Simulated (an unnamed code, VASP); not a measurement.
**One calculation of CsBr, two programs**

File INCAR:

```
PREC = Accurate
ENCUT = 520
EDIFF = 1E-7
ISMEAR = 0
SIGMA = 0.05
LREAL = F
LASPH = T
NELM = 80
ALGO = Fast
ISIF = 2
LWAVE = F
LCHARG = T
LELF = T
LVHAR = T
NBANDS = 15
```

File KPOINTS:

```
regular mesh
0
Gamma
  6 6 6
```

The input POSCAR:

```
CsBr
1.0
    4.1574200000      0.0000000000      0.0000000000
    0.0000000000      4.1574200000      0.0000000000
    0.0000000000      0.0000000000      4.2217100000
Cs Br
1 1
Direct
    0.0000000000      0.0000000000      0.0000000000
    0.5000000000      0.5000000000      0.5000000000
```

Input for the unnamed code:

```yaml
crystal:
  lattice:
    - [4.15742, 0.0, 0.0]
    - [0.0, 4.15742, 0.0]
    - [0.0, 0.0, 4.22171]
  atoms:
    - { symbol: Cs, position: [0.0, 0.0, 0.0] }
    - { symbol: Br, position: [0.5, 0.5, 0.5] }
basis:
  ecutwfc: 420
kpoints:
  mp_grid: { grid: [6, 6, 6] }
hamiltonian:
  xc: lda
scf:
  occupations: { method: gaussian, width: 0.05 }
output:
  forces: true
  stress: true
  eigenvalues: true
```

Change from the starting cell: strain -0.030 along x and y, -0.015 along z, atoms carried along.

Alike in both runs: task single point; functional LDA; k mesh 6 × 6 × 6; occupations gaussian, width 0.05 eV; no spin polarisation.

```csv
,VASP,unnamed code
version,VASP 6.6.1,unnamed code
potentials or method,"VASP PAW LDA potentials, release 64 (Cs_sv, Br)","scalar-relativistic, plane waves, PAW"
plane-wave cutoff (eV),520,420
valence electrons in the cell,16,16
```

```csv
,VASP,unnamed code,unnamed code less VASP
gap on the k mesh at the Fermi level (eV),4.41,4.40,-0.005
least direct gap on the mesh (eV),4.41,4.40,-0.005
pressure (GPa),-0.5,-0.6,-0.10
largest component of the traceless stress (GPa),0.24,0.24,0.000
```

Caveats: spin-orbit coupling is left out, which moves the levels of the heavy elements. A k mesh can miss the band edges.
